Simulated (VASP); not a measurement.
# Bi2Te3 (Tellurobismuthite) (R-3m) in VASP: further runs, part 2 of 2

VASP 6.6.1. Earlier steps stand in the parts before.

### Step 3. Relaxation of cell and atoms, PBEsol

This run uses another cell than the first one, of 33.55 Å³/atom, 0.990 times its volume.

INCAR

```
PREC     = Accurate       # precision mode
ENCUT    = 600            # plane-wave cutoff, eV
EDIFF    = 1E-7           # SCF threshold, eV
ISMEAR   = 0              # smearing method
SIGMA    = 0.03           # smearing width, eV
LREAL    = False          # projectors in reciprocal space
LASPH    = True           # aspherical terms in the spheres
NELM     = 80             # most SCF steps
ALGO     = Normal         # electronic algorithm
ISIF     = 3              # what is computed and relaxed
LWAVE    = False          # write WAVECAR
LCHARG   = False          # write CHGCAR
GGA      = PS             # functional
IBRION   = 2              # ionic algorithm
NSW      = 90             # ionic steps
EDIFFG   = -0.005         # ionic threshold
KPAR     = 4
```

KPOINTS

```
Automatic mesh
0
Gamma
  7 7 7
```

POSCAR

```
Bi2Te3                                  
1.0
    2.1913939429      1.2652018828     10.0838518278
   -2.1913939429      1.2652018828     10.0838518278
    0.0000000000     -2.5304037657     10.0838518278
  Bi              Te            
     2     3
Direct
     0.3999745826766355    0.3999745826766355    0.3999745826766355
     0.6000254173233643    0.6000254173233643    0.6000254173233643
     0.0000000000000000    0.0000000000000000    0.0000000000000000
     0.2096369416397137    0.2096369416397137    0.2096369416397137
     0.7903630583602863    0.7903630583602863    0.7903630583602863
```

Potentials or basis: VASP PAW PBE potentials, release 64 (Bi_d, Te).

Run with:

```bash
> cat potpaw_PBE.64/Bi_d/POTCAR potpaw_PBE.64/Te/POTCAR > POTCAR
> mpirun -np 4 vasp_std > vasp.out
```

OUTCAR:

```text
PREC = Accurate
   ENCUT = 600
   EDIFF = 1E-7
   ISMEAR = 0
   LREAL = False
   LASPH = True
   NELM = 80
   ISIF = 3
   GGA = PS
   IBRION = 2
   NSW = 90
   EDIFFG = -0.005

 ion  position               nearest neighbor table
   1  0.400  0.400  0.400-   5 3.06   5 3.06   5 3.06   3 3.24   3 3.24   3 3.24
   2  0.600  0.600  0.600-   4 3.06   4 3.06   4 3.06   3 3.24   3 3.24   3 3.24
   3  0.000  0.000  0.000-   2 3.24   1 3.24   2 3.24   2 3.24   1 3.24   1 3.24
   4  0.210  0.210  0.210-   2 3.06   2 3.06   2 3.06   5 3.63   5 3.63   5 3.63
   5  0.790  0.790  0.790-   1 3.06   1 3.06   1 3.06   4 3.63   4 3.63   4 3.63

  LATTYP: Found a trigonal (rhomboedric) cell.
 ALAT       =    10.3964903166
 COS(alpha) =     0.9111418223

  Lattice vectors:

 A1 = (   2.1913939429,   1.2652018828,  10.0838518278)
 A2 = (  -2.1913939429,   1.2652018828,  10.0838518278)
 A3 = (   0.0000000000,  -2.5304037657,  10.0838518278)

Analysis of symmetry for initial positions (statically):
=====================================================================
 Subroutine PRICEL returns:
 Original cell was already a primitive cell.

 Routine SETGRP: Setting up the symmetry group for a
 trigonal (rhombohedral) supercell.

 Subroutine GETGRP returns: Found 12 space group operations
 (whereof 12 operations were pure point group operations)
 out of a pool of 12 trial point group operations.

The static configuration has the point symmetry D_3d.

Analysis of symmetry for dynamics (positions and initial velocities):
=====================================================================
 Subroutine PRICEL returns:
 Original cell was already a primitive cell.

 Routine SETGRP: Setting up the symmetry group for a
 trigonal (rhombohedral) supercell.

 Subroutine GETGRP returns: Found 12 space group operations
 (whereof 12 operations were pure point group operations)
 out of a pool of 12 trial point group operations.

The dynamic configuration has the point symmetry D_3d.
[... 128 lines left out ...]
  Thomas-Fermi vector in A             =   2.214735
   LORBIT       =      0    0 simple, 1 ext, 2 COOP (PROOUT), +10 PAW based schemes
   GGA     = PS    functional components
   LHFCALC =     F    Hartree Fock is set to
   AEXX    =    0.0000 exact exchange contribution
   IVDW    =     0    specifies the selected vdW correction
   LEPSILON=     F    determine dielectric tensor
   LRPA    =     F    only Hartree local field effects (RPA)
 conjugate gradient relaxation of ions
 non-spin polarized calculation
 Gauss-broadening in eV      SIGMA  =   0.03
  energy-cutoff  :      600.00
  volume of cell :      167.75
 maximum number of plane-waves:      5627
   NGX = 41   NGY = 41   NGZ = 41

 number of electron      47.9999998 magnetization

 Free energy of the ion-electron system (eV)
  ---------------------------------------------------
  ext. energy  EPLUGINS =         0.00000000
  ---------------------------------------------------
  free energy    TOTEN  =       -20.29725411 eV

  energy without entropy =      -20.29725410  energy(sigma->0) =      -20.29725411

 E-fermi :   6.2778     XC(G=0):  -9.5328

 val. band max:        6.1785497955   @ k =   0.0000   0.0000   0.0000
 cond. band min:       6.3770667458   @ k =   0.0000   0.0000   0.0000
 fundamental gap:      0.1985169503
 Fermi energy:         6.2778207542

 k-point     1 :       0.0000    0.0000    0.0000
  band No.  band energies     occupation
      1     -16.9371      2.00000
      2     -16.9371      2.00000
      3     -16.9354      2.00000
      4     -16.9354      2.00000
      5     -16.9272      2.00000
      6     -16.9257      2.00000
[... 733 lines left out ...]
     27       8.0191      0.00000
     28       8.4952      0.00000

 [... further k-points ...]

------------------------ aborting loop because EDIFF is reached ----------------------------------------

  FORCE on cell =-STRESS in cart. coord.  units (eV):
  Direction    XX          YY          ZZ          XY          YZ          ZX
  --------------------------------------------------------------------------------------
  -------------------------------------------------------------------------------------
  Total       -0.0026404     -0.0026404     -0.0006454      0.0000000      0.0000000      0.0000000
  in kB       -0.0252190     -0.0252190     -0.0061643      0.0000000      0.0000000      0.0000000
  external PRESSURE =      -0.0188674 kB  Pullay stress =       0.0000000 kB

 VOLUME and BASIS-vectors are now :
 -----------------------------------------------------------------------------
  energy-cutoff  :      600.00
  volume of cell :      167.75
      direct lattice vectors                 reciprocal lattice vectors
     2.191393943  1.265201883 10.083851828     0.228165274  0.131731283  0.033056151
    -2.191393943  1.265201883 10.083851828    -0.228165274  0.131731283  0.033056151
     0.000000000 -2.530403766 10.083851828     0.000000000 -0.263462565  0.033056151

 POSITION                                       TOTAL-FORCE (eV/Angst)
 -----------------------------------------------------------------------------------
      0.00000     -0.00000     12.09985         0.000000      0.000000     -0.003120
      0.00000     -0.00000     18.15170         0.000000     -0.000000      0.003120
      0.00000      0.00000      0.00000        -0.000000      0.000000     -0.000000
      0.00000     -0.00000      6.34184         0.000000     -0.000000      0.000558
      0.00000     -0.00000     23.90971         0.000000      0.000000     -0.000558
 -----------------------------------------------------------------------------------
    total drift:                               -0.000000      0.000000      0.000000

  FREE ENERGIE OF THE ION-ELECTRON SYSTEM (eV)
  ---------------------------------------------------
  free  energy   TOTEN  =       -20.2972541063 eV

  energy  without entropy=      -20.2972541046  energy(sigma->0) =      -20.29725411

 reached required accuracy - stopping structural energy minimisation
```

OSZICAR:

```text
N       E                     dE             d eps       ncg     rms          rms(c)
DAV:   1     0.461612268812E+03    0.46161E+03   -0.23694E+04  2464   0.185E+03
DAV:   2     0.336414049170E+02   -0.42797E+03   -0.41782E+03  2560   0.442E+02
DAV:   3    -0.179772409622E+02   -0.51619E+02   -0.49274E+02  3192   0.159E+02
DAV:   4    -0.204340715763E+02   -0.24568E+01   -0.24212E+01  2808   0.333E+01
DAV:   5    -0.205624416725E+02   -0.12837E+00   -0.12810E+00  3764   0.796E+00    0.803E+00
DAV:   6    -0.202978439477E+02    0.26460E+00   -0.63607E-01  2824   0.528E+00    0.601E+00
DAV:   7    -0.202998947871E+02   -0.20508E-02   -0.28699E-01  3184   0.244E+00    0.946E-01
DAV:   8    -0.202976212190E+02    0.22736E-02   -0.30722E-02  2792   0.115E+00    0.585E-01
DAV:   9    -0.202971085237E+02    0.51270E-03   -0.69073E-03  2996   0.462E-01    0.322E-01
DAV:  10    -0.202972429381E+02   -0.13441E-03   -0.92948E-04  2768   0.177E-01    0.103E-01
DAV:  11    -0.202972516815E+02   -0.87434E-05   -0.12026E-04  3004   0.772E-02    0.345E-02
DAV:  12    -0.202972563304E+02   -0.46489E-05   -0.41292E-05  3736   0.278E-02    0.301E-02
DAV:  13    -0.202972544893E+02    0.18411E-05   -0.36220E-06  2756   0.937E-03    0.553E-03
DAV:  14    -0.202972541421E+02    0.34726E-06   -0.24213E-06  2764   0.735E-03    0.221E-03
DAV:  15    -0.202972541063E+02    0.35767E-07   -0.41722E-07  2336   0.301E-03
   1 F= -.20297254E+02 E0= -.20297254E+02  d E =-.202973E+02
```

Wall time 5.2 min (4 MPI ranks of AMD EPYC 9R45 (Zen 5), shared host); peak memory 1.2 GiB.

Results:

| Property | Result |
| --- | --- |
| Free energy | -20.2973 eV |
| Pressure after relaxing | 0.0 GPa |
| Largest force after relaxing | 0.003 eV/Å |
| Band gap on the k mesh | 0.20 eV, direct |

Forces on the atoms (eV/Å):
```
Bi   0.000  0.000 -0.003
Bi   0.000  0.000  0.003
Te   0.000  0.000  0.000
Te   0.000  0.000  0.001
Te   0.000  0.000 -0.001
```

Final structure:
```cif
data_structure
_symmetry_space_group_name_H-M 'P 1'
_symmetry_Int_Tables_number 1
_cell_length_a 10.3965
_cell_length_b 10.3965
_cell_length_c 10.3965
_cell_angle_alpha 24.336
_cell_angle_beta 24.336
_cell_angle_gamma 24.336
_cell_volume 167.75
loop_
_atom_site_label
_atom_site_type_symbol
_atom_site_fract_x
_atom_site_fract_y
_atom_site_fract_z
_atom_site_occupancy
Bi1 Bi 0.39997 0.39997 0.39997 1
Bi2 Bi 0.60003 0.60003 0.60003 1
Te1 Te 0.00000 0.00000 0.00000 1
Te2 Te 0.20964 0.20964 0.20964 1
Te3 Te 0.79036 0.79036 0.79036 1
```

Levels at points of the mesh, in eV from the valence-band top:
| k point | band 21 | band 22 | band 23 | band 24 | band 25 | band 26 | band 27 | band 28 |
| --- | --- | --- | --- | --- | --- | --- | --- | --- |
| (0.00, 0.00, 0.00) | -1.75 | -0.89 | -0.89 | 0.00 | 0.20 | 0.61 | 0.61 | 1.91 |

Caveat: the relaxation stopped at its first step, so nothing moved; the PAW data sets were made with another functional, which shifts forces and pressure a little; spin-orbit coupling is left out, which as a rule narrows the gap of such compounds by several tenths of an eV; an odd mesh through Γ misses points on the zone boundary, where band edges often lie.

### Step 4. Relaxation of cell and atoms, PBE+D3(BJ)

INCAR

```
SYSTEM = Bi2Te3
PREC = Accurate
ENCUT = 600
EDIFF = 1E-6
ISMEAR = 0
SIGMA = 0.03
LREAL = .False.
LASPH = .True.
NELM = 80
ALGO = Normal
ISIF = 3
LWAVE = .False.
LCHARG = .False.
GGA = PE
IVDW = 12
IBRION = 2
NSW = 90
EDIFFG = -0.01
```

KPOINTS

```
regular mesh
0
Gamma
  7 7 7
  0 0 0
```

POSCAR

```
Bi2Te3
1.0
    2.1930000000      1.2661291403     10.1656666667
   -2.1930000000      1.2661291403     10.1656666667
    0.0000000000     -2.5322582807     10.1656666667
Bi Te
2 3
Direct
    0.4000000000      0.4000000000      0.4000000000
    0.6000000000      0.6000000000      0.6000000000
    0.0000000000      0.0000000000      0.0000000000
    0.2095000000      0.2095000000      0.2095000000
    0.7905000000      0.7905000000      0.7905000000
```

Run with:

```bash
> cat potpaw_PBE.64/Bi_d/POTCAR potpaw_PBE.64/Te/POTCAR > POTCAR
> mpirun -np 1 vasp_std > vasp.out
```

It took 53 min on 1 thread of Intel Xeon 6975P-C (Granite Rapids), shared host; peak memory 1.2 GiB.

It converged, with:

```yaml
Free_energy: -20.5752 eV
Relaxed_volume: 33.66 Å³/atom
Relaxed_cell: a = 10.408 Å, b = 10.408 Å, c = 10.408 Å, α = 24.33°, β = 24.33°, γ = 24.33°
Space_group_after_relaxing_to_0.05_Å: R-3m (No. 166)
Energy_gained_by_relaxing: 0.3 meV/atom
Ionic_steps: 8
Pressure_after_relaxing: 0.0 GPa
Largest_force_after_relaxing: 0.008 eV/Å
Band_gap_on_the_k_mesh: 0.25 eV, direct
Dispersion_energy_per_atom: -0.451 eV
```

Forces in eV/Å, atoms in the order of the input:
```
Bi   0.000  0.000  0.002
Bi   0.000  0.000 -0.002
Te   0.000  0.000  0.000
Te   0.000  0.000 -0.008
Te   0.000  0.000  0.008
```

The path:
```
step  energy change (eV)  largest force (eV/Å)  pressure (GPa)  volume (Å³)
   1              0.0000                0.0293           -0.31       169.36
   2             -0.0008                0.0475            0.21       167.76
   3             -0.0011                0.0193            0.02       168.33
   4             -0.0011                0.0183            0.02       168.36
   5             -0.0013                0.0165            0.01       168.35
   6             -0.0015                0.0126            0.00       168.35
   7             -0.0015                0.0106           -0.01       168.33
   8             -0.0016                0.0076           -0.01       168.29
```

Final structure:
```yaml
crystal:
  lattice:
    - [2.19367, 1.26651, 10.09549]
    - [-2.19367, 1.26651, 10.09549]
    - [0.00000, -2.53303, 10.09549]
  atoms:
    - { symbol: Bi, position: [0.40010, 0.40010, 0.40010] }
    - { symbol: Bi, position: [0.59990, 0.59990, 0.59990] }
    - { symbol: Te, position: [0.00000, 0.00000, 0.00000] }
    - { symbol: Te, position: [0.20932, 0.20932, 0.20932] }
    - { symbol: Te, position: [0.79068, 0.79068, 0.79068] }
```

Levels at points of the mesh, in eV from the valence-band top:
```tsv
k point	band 22	band 23	band 24	band 25	band 26	band 27
(0.00, 0.00, 0.00)	-0.90	-0.90	0.00	0.25	0.62	0.62
```

Caveat: spin-orbit coupling is left out, which as a rule narrows the gap of such compounds by several tenths of an eV; an odd mesh through Γ misses points on the zone boundary, where band edges often lie.

### Step 5. Relaxation of cell and atoms, PBE+D3(BJ)

This run uses another cell than the first one, of 33.66 Å³/atom, 0.994 times its volume.

Edit INCAR of step 4 so:

```diff
@@ -3,3 +3,3 @@
 ENCUT = 600
-EDIFF = 1E-6
+EDIFF = 1E-7
 ISMEAR = 0
@@ -17,2 +17,2 @@
 NSW = 90
-EDIFFG = -0.01
+EDIFFG = -0.005
```

KPOINTS is that of step 4.

POSCAR

```
Bi2Te3                                  
1.0
    2.1936657969      1.2665135383     10.0954917476
   -2.1936657969      1.2665135383     10.0954917476
    0.0000000000     -2.5330270768     10.0954917476
  Bi              Te            
     2     3
Direct
     0.4001047852482315    0.4001047852482315    0.4001047852482315
     0.5998952147517685    0.5998952147517685    0.5998952147517685
     0.0000000000000000    0.0000000000000000    0.0000000000000000
     0.2093171257433877    0.2093171257433877    0.2093171257433877
     0.7906828742566122    0.7906828742566122    0.7906828742566121
```

Run with:

```bash
> cat potpaw_PBE.64/Bi_d/POTCAR potpaw_PBE.64/Te/POTCAR > POTCAR
> mpirun -np 1 vasp_std > vasp.out
```

Wall time 40 min (1 thread of Intel Xeon 6975P-C (Granite Rapids), shared host); peak memory 1.2 GiB.

Results (log left out):

| Property | Result |
| --- | --- |
| Free energy | -20.5752 eV |
| Relaxed volume | 33.63 Å³/atom |
| Relaxed cell | a = 10.405 Å, b = 10.405 Å, c = 10.405 Å, α = 24.34°, β = 24.34°, γ = 24.34° |
| Space group after relaxing (to 0.05 Å) | R-3m (No. 166) |
| Energy gained by relaxing | 0.0 meV/atom |
| Ionic steps | 6 |
| Pressure after relaxing | 0.0 GPa |
| Largest force after relaxing | 0.004 eV/Å |
| Band gap on the k mesh | 0.25 eV, direct |
| Dispersion energy per atom | -0.451 eV |

Forces on the atoms (eV/Å):
```
Bi   0.000  0.000  0.004
Bi   0.000  0.000 -0.004
Te   0.000  0.000  0.000
Te   0.000  0.000 -0.004
Te   0.000  0.000  0.004
```

Final structure:
```yaml
crystal:
  lattice:
    - [2.19307, 1.26617, 10.09193]
    - [-2.19307, 1.26617, 10.09193]
    - [0.00000, -2.53234, 10.09193]
  atoms:
    - { symbol: Bi, position: [0.40012, 0.40012, 0.40012] }
    - { symbol: Bi, position: [0.59988, 0.59988, 0.59988] }
    - { symbol: Te, position: [0.00000, 0.00000, 0.00000] }
    - { symbol: Te, position: [0.20925, 0.20925, 0.20925] }
    - { symbol: Te, position: [0.79075, 0.79075, 0.79075] }
```

Levels at points of the mesh, in eV from the valence-band top:
```
           k point  band 22  band 23  band 24  band 25  band 26  band 27
(0.00, 0.00, 0.00)    -0.90    -0.90     0.00     0.25     0.61     0.61
```

Caveat: spin-orbit coupling is left out, which as a rule narrows the gap of such compounds by several tenths of an eV; an odd mesh through Γ misses points on the zone boundary, where band edges often lie.

### Step 6. Relaxation of shape and atoms at fixed volume, PBE+D3(BJ) (a relaxed cell with its volume scaled by 0.94)

Edit INCAR of step 5 so:

```diff
@@ -9,4 +9,4 @@
 NELM = 80
-ALGO = Normal
-ISIF = 3
+ALGO = Fast
+ISIF = 4
 LWAVE = .False.
@@ -16,3 +16,3 @@
 IBRION = 2
-NSW = 90
-EDIFFG = -0.005
+NSW = 40
+EDIFFG = -0.01
```

KPOINTS is that of step 5.

POSCAR

```
Bi2Te3                                  
1.0
    2.1482984584      1.2403206932      9.8859127080
   -2.1482984584      1.2403206932      9.8859127080
    0.0000000000     -2.4806413866      9.8859127080
  Bi              Te            
     2     3
Direct
     0.4001245877623609    0.4001245877623609    0.4001245877623609
     0.5998754122376390    0.5998754122376390    0.5998754122376390
     0.0000000000000000    0.0000000000000000    0.0000000000000000
     0.2092503255772209    0.2092503255772209    0.2092503255772209
     0.7907496744227791    0.7907496744227791    0.7907496744227791
```

Potentials or basis: VASP PAW PBE potentials, release 64 (Bi_d, Te).

Run with:

```bash
> cat potpaw_PBE.64/Bi_d/POTCAR potpaw_PBE.64/Te/POTCAR > POTCAR
> mpirun -np 1 vasp_std > vasp.out
```

Run time: 68 min. Hardware: 1 thread of Intel Xeon 6975P-C (Granite Rapids), shared host; peak memory 1.3 GiB.

The run converged. Its results:

- Free energy: -20.4899 eV
- Energy gained by relaxing: 5.6 meV/atom
- Ionic steps: 7
- Pressure after relaxing: 2.9 GPa
- Band gap on the k mesh: 0.23 eV, direct
- Dispersion energy per atom: -0.481 eV

Forces in eV/Å, atoms in the order of the input:
```
Bi   0.000  0.000 -0.003
Bi   0.000  0.000  0.003
Te   0.000  0.000  0.000
Te   0.000  0.000 -0.001
Te   0.000  0.000  0.001
```

Stress tensor (GPa, compression positive):
```
2.94 0.00 0.00
0.00 2.94 0.00
0.00 0.00 2.87
```

The path:
```csv
step,energy change (eV),largest force (eV/Å),pressure (GPa)
1,0.0000,0.4224,3.77
2,-0.0145,0.2270,3.44
3,-0.0181,0.1740,3.18
4,-0.0218,0.1327,3.12
5,-0.0274,0.0145,2.94
6,-0.0275,0.0091,2.92
7,-0.0279,0.0029,2.92
```

Final structure:
```yaml
crystal:
  lattice:
    - [2.14967, 1.24111, 9.87332]
    - [-2.14967, 1.24111, 9.87332]
    - [0.00000, -2.48222, 9.87332]
  atoms:
    - { symbol: Bi, position: [0.40092, 0.40092, 0.40092] }
    - { symbol: Bi, position: [0.59908, 0.59908, 0.59908] }
    - { symbol: Te, position: [0.00000, 0.00000, 0.00000] }
    - { symbol: Te, position: [0.20672, 0.20672, 0.20672] }
    - { symbol: Te, position: [0.79328, 0.79328, 0.79328] }
```

Levels at points of the mesh, in eV from the valence-band top:
```tsv
k point	band 21	band 22	band 23	band 24	band 25	band 26	band 27	band 28
(0.00, 0.00, 0.00)	-1.96	-1.02	-1.02	0.00	0.23	0.41	0.41	2.00
```

Caveat: spin-orbit coupling is left out, which as a rule narrows the gap of such compounds by several tenths of an eV; an odd mesh through Γ misses points on the zone boundary, where band edges often lie.

### Step 7. Summary

| task | level | cell | gap on the mesh (eV) | pressure (GPa) |
| --- | --- | --- | --- | --- |
| relaxation of cell and atoms | PBEsol | relaxed | 0.20 | 0.0 |
| relaxation of cell and atoms | PBE+D3(BJ) | relaxed | 0.25 | 0.0 |
| relaxation of shape and atoms at fixed volume | PBE+D3(BJ) | atoms relaxed at fixed volume from: a relaxed cell with its volume scaled by 0.94 | 0.23 | 2.9 |

Alike in all rows: potentials or basis VASP PAW PBE potentials, release 64 (Bi_d, Te); no spin polarisation; k mesh 7 × 7 × 7; cutoff (eV) 600; smearing gaussian 0.03 eV.

Caveats: spin-orbit coupling is left out, which as a rule narrows the gap of such compounds by several tenths of an eV; an odd mesh through Γ misses points on the zone boundary, where band edges often lie; the relaxation stopped at its first step, so nothing moved (some runs); the PAW data sets were made with another functional, which shifts forces and pressure a little (some runs).

Absolute energies hang on the potentials; compare differences alone.
